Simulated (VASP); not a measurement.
# Al2Ru (I4/mmm) in VASP: notebook, part 3 of 3

VASP 6.6.1. Earlier steps stand in the parts before.

## 4. Single point, PBE

This run uses another cell than the first one, of 14.10 Å³/atom, 1.006 times its volume.

Input file INCAR:

```
SYSTEM = Al2Ru
  ALGO = Fast
  EDIFF = 1E-6
  ENCUT = 520
  GGA = PE
  ISIF = 2
  ISMEAR = 0
  LASPH = .TRUE.
  LCHARG = .FALSE.
  LREAL = .FALSE.
  LWAVE = .FALSE.
  NBANDS = 17
  NELM = 100
  PREC = Accurate
  SIGMA = 0.1
```

Input file KPOINTS:

```
k-points
0
G
  18 18 18
  0 0 0
```

Input file POSCAR:

```
Al2Ru
1.0
   -1.5781489263      1.5781489263      4.2456076189
    1.5781489263     -1.5781489263      4.2456076189
    1.5781489263      1.5781489263     -4.2456076189
Al Ru
2 1
Direct
    0.6592832883      0.6592832883      0.0000000000
    0.3407167117      0.3407167117      0.0000000000
    0.0000000000      0.0000000000      0.0000000000
```

Potentials or basis: VASP PAW PBE potentials, release 64 (Al, Ru_pv).

Started as:

```sh
$ cat potpaw_PBE.64/Al/POTCAR potpaw_PBE.64/Ru_pv/POTCAR > POTCAR
$ mpirun -np 1 vasp_std > vasp.out
```

OUTCAR:

```text
SYSTEM = Al2Ru
   EDIFF = 1E-6
   ENCUT = 520
   GGA = PE
   ISIF = 2
   ISMEAR = 0
   LASPH = .TRUE.
   LREAL = .FALSE.
   NELM = 100
   PREC = Accurate

 ion  position               nearest neighbor table
   1  0.659  0.659  0.000-   3 2.61   3 2.61   3 2.61   3 2.61   2 2.71   2 2.71   2 2.71   2 2.71
                             2 2.71   3 2.89
   2  0.341  0.341  0.000-   3 2.61   3 2.61   3 2.61   3 2.61   1 2.71   1 2.71   1 2.71   1 2.71
                             1 2.71   3 2.89
   3  0.000  0.000  0.000-   1 2.61   1 2.61   2 2.61   1 2.61   2 2.61   2 2.61   1 2.61   2 2.61
                             1 2.89   2 2.89

  LATTYP: Found a body centered tetragonal cell.
 ALAT       =     3.1562978526
 C/A-ratio  =     2.6902452285

  Lattice vectors:

 A1 = (  -1.5781489263,   1.5781489263,   4.2456076189)
 A2 = (   1.5781489263,  -1.5781489263,   4.2456076189)
 A3 = (   1.5781489263,   1.5781489263,  -4.2456076189)

Analysis of symmetry for initial positions (statically):
=====================================================================
 Subroutine PRICEL returns:
 Original cell was already a primitive cell.

 Routine SETGRP: Setting up the symmetry group for a
 body centered tetragonal supercell.

 Subroutine GETGRP returns: Found 16 space group operations
 (whereof 16 operations were pure point group operations)
 out of a pool of 16 trial point group operations.

The static configuration has the point symmetry D_4h.

Analysis of symmetry for dynamics (positions and initial velocities):
=====================================================================
 Subroutine PRICEL returns:
 Original cell was already a primitive cell.

 Routine SETGRP: Setting up the symmetry group for a
 body centered tetragonal supercell.

 Subroutine GETGRP returns: Found 16 space group operations
 (whereof 16 operations were pure point group operations)
 out of a pool of 16 trial point group operations.

[... 121 lines left out ...]
     AMIX     =   0.40;   BMIX     =  1.00
     AMIX_MAG =   1.60;   BMIX_MAG =  1.00
  volume/ion in A,a.u.               =      14.10        95.14
  Fermi-wavevector in a.u.,A,eV,Ry     =   1.275419  2.410192 22.132511  1.626694
  Thomas-Fermi vector in A             =   2.408132
   LORBIT       =      0    0 simple, 1 ext, 2 COOP (PROOUT), +10 PAW based schemes
   GGA     = PE    functional components
   LHFCALC =     F    Hartree Fock is set to
   AEXX    =    0.0000 exact exchange contribution
   IVDW    =     0    specifies the selected vdW correction
   LEPSILON=     F    determine dielectric tensor
   LRPA    =     F    only Hartree local field effects (RPA)
 non-spin polarized calculation
 RMM-DIIS sequential band-by-band and
 Gauss-broadening in eV      SIGMA  =   0.10
  energy-cutoff  :      520.00
  volume of cell :       42.30
 maximum number of plane-waves:      1164
   NGX = 17   NGY = 17   NGZ = 17

 number of electron      19.9999998 magnetization

 Free energy of the ion-electron system (eV)
  ---------------------------------------------------
  ext. energy  EPLUGINS =         0.00000000
  ---------------------------------------------------
  free energy    TOTEN  =       -18.71406635 eV

  energy without entropy =      -18.71266191  energy(sigma->0) =      -18.71336413

 E-fermi :  10.2456     XC(G=0): -11.7907

 val. band max:       10.2425868576   @ k =   0.5000   0.5000   0.1667
 cond. band min:      10.2474105492   @ k =  -0.2778   0.1667   0.0556
 fundamental gap:      0.0048236916
 Fermi energy:        10.2455943475

 k-point     1 :       0.0000    0.0000    0.0000
  band No.  band energies     occupation
      1     -32.3778      2.00000
      2     -32.3778      2.00000
      3     -32.2844      2.00000
      4      -0.4906      2.00000
      5       4.9959      2.00000
      6       6.5943      2.00000
[... 457 lines left out ...]
      4       0.3956      2.00000
      5       5.4472      2.00000
      6       6.5930      2.00000
[... 9 lines left out ...]
     16      18.2738      0.00000
     17      21.0509      0.00000

 [... further k-points ...]

------------------------ aborting loop because EDIFF is reached ----------------------------------------

  FORCE on cell =-STRESS in cart. coord.  units (eV):
  Direction    XX          YY          ZZ          XY          YZ          ZX
  --------------------------------------------------------------------------------------
  -------------------------------------------------------------------------------------
  Total       -0.2776700     -0.2776700     -0.2801175      0.0000000     -0.0000000      0.0000000
  in kB      -10.5182557    -10.5182557    -10.6109690      0.0000000     -0.0000000      0.0000000
  external PRESSURE =     -10.5491602 kB  Pullay stress =       0.0000000 kB

 VOLUME and BASIS-vectors are now :
 -----------------------------------------------------------------------------
  energy-cutoff  :      520.00
  volume of cell :       42.30
      direct lattice vectors                 reciprocal lattice vectors
    -1.578148926  1.578148926  4.245607619     0.000000000  0.316826880  0.117768773
     1.578148926 -1.578148926  4.245607619     0.316826880  0.000000000  0.117768773
     1.578148926  1.578148926 -4.245607619     0.316826880  0.316826880  0.000000000

 POSITION                                       TOTAL-FORCE (eV/Angst)
 -----------------------------------------------------------------------------------
      0.00000      0.00000      5.59812        -0.000000      0.000000      0.000032
      0.00000      0.00000      2.89310         0.000000     -0.000000     -0.000032
      0.00000      0.00000      0.00000         0.000000     -0.000000      0.000000
 -----------------------------------------------------------------------------------
    total drift:                               -0.000000      0.000000      0.000000

  FREE ENERGIE OF THE ION-ELECTRON SYSTEM (eV)
  ---------------------------------------------------
  free  energy   TOTEN  =       -18.7140663463 eV

  energy  without entropy=      -18.7126619058  energy(sigma->0) =      -18.71336413
```

OSZICAR:

```text
N       E                     dE             d eps       ncg     rms          rms(c)
DAV:   1     0.115326152440E+03    0.11533E+03   -0.10588E+04 16976   0.108E+03
DAV:   2    -0.171912850865E+02   -0.13252E+03   -0.12860E+03 18820   0.280E+02
DAV:   3    -0.195438026570E+02   -0.23525E+01   -0.23405E+01 20351   0.379E+01
DAV:   4    -0.195643871044E+02   -0.20584E-01   -0.20576E-01 19350   0.364E+00
DAV:   5    -0.195648752772E+02   -0.48817E-03   -0.48815E-03 21496   0.507E-01    0.121E+01
RMM:   6    -0.190787841382E+02    0.48609E+00   -0.37996E+00 16465   0.143E+01    0.364E+00
RMM:   7    -0.187639150637E+02    0.31487E+00   -0.56992E-01 16470   0.568E+00    0.254E+00
RMM:   8    -0.187171885986E+02    0.46726E-01   -0.71523E-02 17658   0.220E+00    0.553E-01
RMM:   9    -0.187141675814E+02    0.30210E-02   -0.65431E-03 18396   0.576E-01    0.206E-01
RMM:  10    -0.187140576914E+02    0.10989E-03   -0.95972E-04 20603   0.251E-01    0.569E-02
RMM:  11    -0.187140627371E+02   -0.50457E-05   -0.27683E-04 20777   0.112E-01    0.503E-02
RMM:  12    -0.187140681562E+02   -0.54191E-05   -0.71812E-05 21449   0.667E-02    0.247E-02
RMM:  13    -0.187140664011E+02    0.17551E-05   -0.22128E-05 22014   0.316E-02    0.871E-03
RMM:  14    -0.187140663463E+02    0.54761E-07   -0.51313E-06 18772   0.137E-02
   1 F= -.18714066E+02 E0= -.18713364E+02  d E =-.140444E-02
```

stdout:

```text
POSCAR found type information on POSCAR AlRu
 POSCAR found :  2 types and       3 ions
 scaLAPACK will be used
 LDA part: xc-table for (Slater+PW92), standard interpolation
 POSCAR, INCAR and KPOINTS ok, starting setup
 FFT: planning ... GRIDC
 FFT: planning ... GRID_SOFT
 FFT: planning ... GRID
 WAVECAR not read
 entering main loop
```

Wall time 3.6 min (1 thread of Intel Xeon 6975P-C (Granite Rapids), shared host); peak memory 0.48 GiB.

What came out:

| Property | Result |
| --- | --- |
| Free energy | -18.7141 eV |
| Pressure | -1.1 GPa |
| Band gap on the k mesh | none (metal or under the smearing width) |

## 5. Single point, PBE (equal strain along all axes, cell held, atoms relaxed: +2.0 %)

Input file INCAR:

```
  ALGO = Fast
  EDIFF = 1E-7
  ENCUT = 520
  GGA = PE
  ISIF = 2
  ISMEAR = 0
  LASPH = T
  LCHARG = T
  LELF = T
  LREAL = F
  LVHAR = T
  LWAVE = F
  NBANDS = 29
  NELM = 100
  PREC = Accurate
  SIGMA = 0.1
```

Input file KPOINTS:

```
k-points
0
Gamma
  12 12 4
```

Input file POSCAR:

```
Al2Ru
1.0
    3.2127076880      0.0000000000      0.0000000000
    0.0000000000      3.2127076880      0.0000000000
    0.0000000000      0.0000000000      8.6439624471
Al Ru
4 2
Direct
    0.5000000000      0.5000000000      0.1581567505
    0.0000000000      0.0000000000      0.3418432495
    0.0000000000      0.0000000000      0.6581567505
    0.5000000000      0.5000000000      0.8418432495
    0.0000000000      0.0000000000      0.0000000000
    0.5000000000      0.5000000000      0.5000000000
```

Started as:

```sh
$ cat potpaw_PBE.64/Al/POTCAR potpaw_PBE.64/Ru_pv/POTCAR > POTCAR
$ mpirun -np 1 vasp_std > vasp.out
```

Run time: 75 s. Hardware: 1 thread of Intel Xeon 6975P-C (Granite Rapids), shared host; peak memory 0.3 GiB.

Results (log left out):

```
Free energy            : -37.2821 eV
Pressure               : -8.7 GPa
Band gap on the k mesh : none (metal or under the smearing width)
```

Forces in eV/Å, atoms in the order of the input:
```
Al   0.000  0.000  0.002
Al   0.000  0.000 -0.002
Al   0.000  0.000  0.002
Al   0.000  0.000 -0.002
Ru   0.000  0.000  0.000
Ru   0.000  0.000  0.000
```

Stress tensor (GPa, compression positive):
```
-8.86  0.00  0.00
 0.00 -8.86  0.00
 0.00  0.00 -8.50
```

Levels at points of the mesh, in eV from the Fermi level:
| k point | band 18 | band 19 | band 20 | band 21 | band 22 | band 23 |
| --- | --- | --- | --- | --- | --- | --- |
| (0.00, 0.00, 0.00) | -1.45 | -0.96 | -0.94 | 2.15 | 2.91 | 2.91 |
| (0.50, 0.00, 0.00) | -2.14 | -1.32 | -1.32 | 0.40 | 0.40 | 2.79 |
| (0.50, 0.50, 0.00) | -1.35 | -0.34 | -0.34 | 0.16 | 0.16 | 1.54 |
| (0.00, 0.00, 0.50) | -1.66 | -0.95 | -0.95 | 3.76 | 3.76 | 3.76 |
| (0.50, 0.00, 0.50) | -2.38 | -1.32 | -1.32 | 0.43 | 0.43 | 2.70 |
| (0.50, 0.50, 0.50) | -1.59 | -0.50 | -0.50 | 0.16 | 0.16 | 0.95 |

## 6. Overview

```tsv
cell	k mesh	gap on the mesh (eV)	pressure (GPa)	largest force (eV/Å)
I4/mmm, 14.01 Å³/atom	18 × 18 × 18	none	0.0	0.01
I4/mmm, 13.71 Å³/atom	8 × 8 × 8	none	3.9	0.04
I4/mmm, 14.1 Å³/atom	18 × 18 × 18	none	-1.1	-
equal strain along all axes, cell held, atoms relaxed: +2.0 %	12 × 12 × 4	none	-8.7	-
```

Alike in all rows: task single point; level PBE; potentials or basis VASP PAW PBE potentials, release 64 (Al, Ru_pv); no spin polarisation; cutoff (eV) 520; smearing gaussian 0.1 eV.

Every run on the cell as given and a fine mesh finds a metal.

Total energies depend on the potentials used, so only differences within one code and one set of settings carry meaning.
